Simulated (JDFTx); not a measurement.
# TePd (P6_3/mmc) in JDFTx: reference runs

Aim: a first look at TePd with PBEsol, on the cell as given.

All numbers are computed with JDFTx 1.7.0 (patched build); they aren't measurements. Logs are shortened: lines on timing, memory, paths and dates and some standing lists are left out, and cuts for length are marked. The log counts tension as positive stress, the text compression.

## 1. Starting point

Symmetry: P6_3/mmc, No. 194, hexagonal system. Conventional cell: a = 4.152 Å, b = 4.152 Å, c = 5.672 Å, α = 90.00°, β = 90.00°, γ = 120.00°. Around Te (site symmetry -6m2) lie 6 Pd at 2.79 Å. Pd (site symmetry -3m) is surrounded by 6 Te at 2.79 Å and 2 Pd at 2.84 Å.

## 2. Single point, PBEsol

TePd.in reads:

```
lattice \
    7.8463318421    -3.9231659210     0.0000000000 \
    0.0000000000     6.7951227018     0.0000000000 \
    0.0000000000     0.0000000000    10.7183376063
coords-type Lattice
ion Te     0.6666666667     0.3333333333     0.7500000000 1
ion Te     0.3333333333     0.6666666667     0.2500000000 1
ion Pd     0.0000000000     0.0000000000     0.5000000000 1
ion Pd     0.0000000000     0.0000000000     0.0000000000 1

ion-species pseudo/Te.upf
ion-species pseudo/Pd.upf
elec-cutoff 41 328
elec-ex-corr gga-PBEsol
kpoint-folding 7 7 5
elec-smearing Fermi 0.0018374661
elec-n-bands 44
electronic-SCF nIterations 100 energyDiffThreshold 1e-09
electronic-minimize nIterations 30 energyDiffThreshold 1e-7
converge-empty-states yes
forces-output-coords Cartesian

dump-name run.$VAR
dump End Ecomponents EigStats BandEigs Kpoints Forces Stress
```

Potentials or basis: PseudoDojo-SR-PBEsol-0.4.1-standard with smoothed tails.

Run with:

```bash
$ jdftx -c 1 -i TePd.in -o TePd.out
```

What it wrote:

```text
*************** JDFTx 1.7.0 (patched build) ***************

Input parsed successfully to the following command list (including defaults):
[... the input with its defaults ...]

---------- Setting up symmetries ----------

Found 24 point-group symmetries of the bravais lattice
Found 24 space-group symmetries with basis
Applied RMS atom displacement 3.20325e-10 bohrs to make symmetries exact.

---------- Initializing the Grid ----------
R =
[      7.84633     -3.92317            0  ]
[            0      6.79512            0  ]
[            0            0      10.7183  ]
unit cell volume = 571.467
G =
[    0.80078   0.462331         -0  ]
[          0   0.924661          0  ]
[          0         -0   0.586209  ]
Minimum fftbox size, Smin = [  64  64  88  ]
Chosen fftbox size, S = [  64  64  90  ]

---------- Initializing tighter grid for wavefunction operations ----------
R =
[      7.84633     -3.92317            0  ]
[            0      6.79512            0  ]
[            0            0      10.7183  ]
unit cell volume = 571.467
G =
[    0.80078   0.462331         -0  ]
[          0   0.924661          0  ]
[          0         -0   0.586209  ]
Minimum fftbox size, Smin = [  48  48  64  ]
Chosen fftbox size, S = [  48  48  64  ]

---------- Exchange Correlation functional ----------
Initalized PBEsol GGA exchange.
Initalized PBEsol GGA correlation.

---------- Setting up pseudopotentials ----------
Width of ionic core gaussian charges (only for fluid interactions / plotting) set to 0

Reading pseudopotential file 'pseudo/Te.upf':
  'Te' pseudopotential, 'PBESOL' functional
  Generated using ONCVPSP code by D. R. Hamann
  16 valence electrons, 3 orbitals, 6 projectors, 1001 radial grid points, with lMax = 2
    4D    l: 2   occupation: 10.0   eigenvalue: -1.528329
    5S    l: 0   occupation:  2.0   eigenvalue: -0.556831
    5P    l: 1   occupation:  4.0   eigenvalue: -0.219319
  Core radius for overlap checks: 2.04 bohrs.

Reading pseudopotential file 'pseudo/Pd.upf':
  'Pd' pseudopotential, 'PBESOL' functional
  Generated using ONCVPSP code by D. R. Hamann
  18 valence electrons, 3 orbitals, 6 projectors, 1001 radial grid points, with lMax = 2
    4S    l: 0   occupation:  2.0   eigenvalue: -3.132811
    4P    l: 1   occupation:  6.0   eigenvalue: -1.879401
    4D    l: 2   occupation: 10.0   eigenvalue: -0.148856
  Core radius for overlap checks: 1.48 bohrs.

Initialized 2 species with 4 total atoms.

Folded 1 k-points by 7x7x5 to 245 k-points.

---------- Setting up k-points, bands, fillings ----------
Reduced to 24 k-points under symmetry.
Computing the number of bands and number of electrons
Calculating initial fillings.
nElectrons:  68.000000   nBands: 44   nStates: 24

----- Setting up reduced wavefunction bases (one per k-point) -----
average nbasis = 7166.518 , ideal nbasis = 7165.742

---------- Setting up ewald sum ----------
Optimum gaussian width for ewald sums = 2.627628 bohr.
Real space sum over 1089 unit cells with max indices [  5  5  4  ]
Reciprocal space sum over 2873 terms with max indices [  6  6  8  ]

---------- Allocating electronic variables ----------
Initializing wave functions:  linear combination of atomic orbitals
Note: number of bands (44) exceeds available atomic orbitals (36)
Te pseudo-atom occupations:   s ( 2 )  p ( 4 )  d ( 10 )
Pd pseudo-atom occupations:   s ( 2 )  p ( 6 )  d ( 10 )
	FillingsUpdate:  mu: +0.568965619  nElectrons: 68.000000
LCAOMinimize: Iter:   0  F: -443.0466394120694531  |grad|_K:  6.105e-03  alpha:  1.000e+00
	FillingsUpdate:  mu: +0.608274170  nElectrons: 68.000000
LCAOMinimize: Iter:   1  F: -443.2473719644022481  |grad|_K:  2.255e-03  alpha:  4.618e-01  linmin:  2.120e-01  cgtest: -1.274e+00
LCAOMinimize: 	Bad step direction: g.d > 0.
[... 17 lines of inner loops ...]
LCAOMinimize: Iter:   7  F: -443.2966876865759787  |grad|_K:  7.541e-08  alpha:  9.341e-01  linmin: -1.394e-04  cgtest:  2.713e-05
	FillingsUpdate:  mu: +0.571999332  nElectrons: 68.000000
LCAOMinimize: Iter:   8  F: -443.2966876866256598  |grad|_K:  1.929e-08  alpha:  3.597e-01  linmin: -1.623e-03  cgtest:  1.149e-02
LCAOMinimize: Converged (|Delta F|<1.000000e-06 for 2 iters).

-------- Electronic minimization -----------
Will mix electronic density at each iteration.
	FillingsUpdate:  mu: +0.571999332  nElectrons: 68.000000
	FillingsUpdate:  mu: +0.559471447  nElectrons: 68.000000
SCF: Cycle:  0   F: -443.456826951548237   dF: -1.601e-01   |Residual|: 9.666e-02   |deigs|: 1.113e-01
	FillingsUpdate:  mu: +0.558521503  nElectrons: 68.000000
SCF: Cycle:  1   F: -443.467696866081894   dF: -1.087e-02   |Residual|: 5.625e-02   |deigs|: 1.354e-02
	FillingsUpdate:  mu: +0.554236331  nElectrons: 68.000000
SCF: Cycle:  2   F: -443.468466609247457   dF: -7.697e-04   |Residual|: 2.599e-02   |deigs|: 6.941e-03
	FillingsUpdate:  mu: +0.553798937  nElectrons: 68.000000
SCF: Cycle:  3   F: -443.469221530342054   dF: -7.549e-04   |Residual|: 5.544e-03   |deigs|: 3.623e-03
	FillingsUpdate:  mu: +0.554155914  nElectrons: 68.000000
SCF: Cycle:  4   F: -443.469231715888554   dF: -1.019e-05   |Residual|: 1.348e-03   |deigs|: 8.512e-04
	FillingsUpdate:  mu: +0.554062430  nElectrons: 68.000000
SCF: Cycle:  5   F: -443.469233296299990   dF: -1.580e-06   |Residual|: 5.328e-04   |deigs|: 1.450e-04
	FillingsUpdate:  mu: +0.554073672  nElectrons: 68.000000
SCF: Cycle:  6   F: -443.469233414605355   dF: -1.183e-07   |Residual|: 2.842e-04   |deigs|: 1.248e-05
	FillingsUpdate:  mu: +0.554101325  nElectrons: 68.000000
SCF: Cycle:  7   F: -443.469233497870619   dF: -8.327e-08   |Residual|: 6.207e-05   |deigs|: 3.840e-05
	FillingsUpdate:  mu: +0.554102880  nElectrons: 68.000000
SCF: Cycle:  8   F: -443.469233504394140   dF: -6.524e-09   |Residual|: 5.490e-05   |deigs|: 7.953e-06
	FillingsUpdate:  mu: +0.554098566  nElectrons: 68.000000
SCF: Cycle:  9   F: -443.469233510055687   dF: -5.662e-09   |Residual|: 9.915e-06   |deigs|: 8.778e-06
	FillingsUpdate:  mu: +0.554097668  nElectrons: 68.000000
SCF: Cycle: 10   F: -443.469233510539652   dF: -4.840e-10   |Residual|: 1.376e-05   |deigs|: 3.939e-06
	FillingsUpdate:  mu: +0.554098400  nElectrons: 68.000000
SCF: Cycle: 11   F: -443.469233510935567   dF: -3.959e-10   |Residual|: 2.529e-06   |deigs|: 3.324e-06
SCF: Converged (|Delta E|<1.000000e-09 for 2 iters).

Setting wave functions to eigenvectors of Hamiltonian
Converging empty states (this may take a while): |deigs|: 4.432e-05

# Stress tensor in Cartesian coordinates [Eh/a0^3]:
[  6.88815e-07            0            0  ]
[            0  6.88815e-07            0  ]
[            0            0  3.31948e-05  ]

# Ionic positions in lattice coordinates:
ion Te   0.666666666666667   0.333333333333333   0.750000000000000 1
ion Te   0.333333333333333   0.666666666666667   0.250000000000000 1
ion Pd   0.000000000000000   0.000000000000000   0.500000000000000 1
ion Pd   0.000000000000000   0.000000000000000   0.000000000000000 1

# Forces in Cartesian coordinates:
force Te   0.000000000000000   0.000000000000000   0.000000000000000 1
force Te  -0.000000000000000   0.000000000000000   0.000000000000000 1
force Pd   0.000000000000000   0.000000000000000  -0.000000000000000 1
force Pd   0.000000000000000  -0.000000000000000   0.000000000000000 1

# Energy components:
   Eewald =     -310.5731596878878236
       EH =      113.9397751074626086
     Eloc =     -340.6307218410479436
      Enl =      -57.2574895996500430
      Exc =      -89.8568041219228917
 Exc_core =       35.6667993446180986
       KE =      205.2430095436180864
-------------------------------------
     Etot =     -443.4685912548098941
       TS =        0.0006422561256655
-------------------------------------
        F =     -443.4692335109355668

IonicMinimize: Iter:   0  F: -443.469233510935567  |grad|_K:       -nan
IonicMinimize: None of the convergence criteria satisfied after 0 iterations.

#--- Lowdin population analysis ---
# oxidation-state Te -0.415 -0.415
# oxidation-state Pd +0.664 +0.664

Dumping 'run.eigStats' ...
	eMin: -2.555874 at state 0 ( [ +0.000000 +0.000000 +0.000000 ] spin 0 )
	HOMO: +0.551046 at state 4 ( [ +0.000000 +0.142857 +0.200000 ] spin 0 )
	mu  : +0.554099
	LUMO: +0.556997 at state 16 ( [ +0.142857 +0.285714 +0.200000 ] spin 0 )
	eMax: +0.965174 at state 18 ( [ +0.142857 +0.428571 +0.000000 ] spin 0 )
	HOMO-LUMO gap: +0.005950
	Optical gap  : +0.010000 at state 13 ( [ +0.142857 +0.142857 +0.200000 ] spin 0 )
Done!
[note: the HOMO, LUMO and gaps printed at the end count levels as full or empty at half filling, so they show a gap where a level is partly filled]
[note: the Lowdin charges miss the electrons that lie outside the files' atomic orbitals]
```

It took 2.6 min on 1 thread of Intel Xeon 6975P-C (Granite Rapids), shared host; peak memory 0.38 GiB.

Results:

- Free energy: -12067.4126 eV
- Pressure: -0.3 GPa
- Band gap on the k mesh: none (metal or under the smearing width)

Stress tensor (GPa, compression positive):
```
-0.02  0.00  0.00
 0.00 -0.02  0.00
 0.00  0.00 -0.98
```

Levels at points of the mesh, in eV from the Fermi level:
```csv
k point,band 31,band 32,band 33,band 34,band 35,band 36,band 37,band 38
"(0.00, 0.00, 0.00)",-1.14,-1.14,-0.31,0.45,1.74,1.74,2.25,3.24
```

Caveat: this set's palladium file may shift the pressure by some GPa.
